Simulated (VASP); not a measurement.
Set up this calculation in VASP 6.6.1, as the native input.

```yaml
Task: single point
Functional: PBE
Potentials_or_basis: VASP PAW PBE potentials, release 64 (Sc_sv, S)
Cutoff: 520 eV
k_mesh: 14 × 14 × 14
Occupations: gaussian, width 0.1 eV
Spin: no spin polarisation
Dipole_correction: no
Further_INCAR_settings: ALGO = Normal; EDIFF = 1e-07; NBANDS = 16
```

The structure of ScS lies in POSCAR:

```
ScS
1.0
    0.0000000000      2.5557029221      2.5557029221
    2.5557029221      0.0000000000      2.5557029221
    2.5557029221      2.5557029221      0.0000000000
Sc S
1 1
Direct
    0.5000000000      0.5000000000      0.5000000000
    0.0000000000      0.0000000000      0.0000000000
```

The input as run:

INCAR

```
SYSTEM = ScS
  PREC = Accurate
  ENCUT = 520
  EDIFF = 1E-7
  ISMEAR = 0
  SIGMA = 0.1
  LREAL = .False.
  LASPH = .True.
  NELM = 100
  ALGO = Normal
  ISIF = 2
  LWAVE = .False.
  LCHARG = .False.
  GGA = PE
  NBANDS = 16
```

KPOINTS

```
Automatic mesh
0
Gamma
  14 14 14
  0 0 0
```

Potentials or basis: VASP PAW PBE potentials, release 64 (Sc_sv, S).

Launch:

```bash
$ cat potpaw_PBE.64/Sc_sv/POTCAR potpaw_PBE.64/S/POTCAR > POTCAR
$ mpirun -np 1 vasp_std > vasp.out
```

Results of the run:

- Pressure: 7.3 GPa
- Band gap on the k mesh: none (metal or under the smearing width)

Wall time 31 s on 1 thread of Intel(R) Xeon(R) 6975P-C (Granite Rapids) (shared host), peak memory 0.19 GiB.
